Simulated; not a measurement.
## BaS: from pressures at one cell to lattice constants

```
Ba S
1.0
     0.00000    3.19375    3.19375
     3.19375    0.00000    3.19375
     3.19375    3.19375    0.00000
Ba S
1 1
Direct
  0.00000 0.00000 0.00000
  0.50000 0.50000 0.50000
```

The cell is COD entry 9008600, as deposited and not checked against the literature; nothing was relaxed.

Spin–orbit coupling is left out, though it moves levels of the heavy atoms by tenths of an eV or more.

All-electron LAPW, scalar-relativistic.

The runs use a Γ-centred 7×7×7 k mesh, Fermi–Dirac smearing of 0.01 eV, basis error target 0.25 meV/atom, no spin polarisation.

With PBE, a Birch–Murnaghan fit over five volumes gives V0 = 33.21 Å³/atom, B0 = 41.7 GPa and B0′ = 4.45. At the listed cell (32.58 Å³/atom) the functionals give these pressures:

```tsv
functional	P (GPa)
PBE	0.83
LDA	-2.47
PBEsol	-1.15
r²SCAN	0.81
```

Problem. Taking the stiffness at this cell, B = B0 + B0′P = 45.4 GPa, to hold for all functionals, estimate each one's zero-pressure volume for this shape.

Solution. Murnaghan's form from the cell, V0 = V (1 − B0′P/B)^(−1/B0′), gives LDA 31.03, PBEsol 31.80, r²SCAN 33.19 Å³/atom, against 33.21 for PBE; in length, LDA -2.2 %, PBEsol -1.4 %, r²SCAN 0.0 % from PBE. Each functional's own stiffness differs, by 20 to 30 % at times, and the shifts of volume are uncertain by as much.

Run times: 8 timed runs behind this (inputs of 2 atoms) took 3.2 to 15 s of wall time each (median 5.8 s), on one thread of AMD EPYC 9R45 (Zen 5) or Arm Neoverse V1. Launch command: `dft run input.yaml --threads 1 --pin off --max-ram 2048MiB --backend cpu --events-out ev --progress --plain --runs-dir out`. The hosts were shared, so the times are rough. The program was a development build.
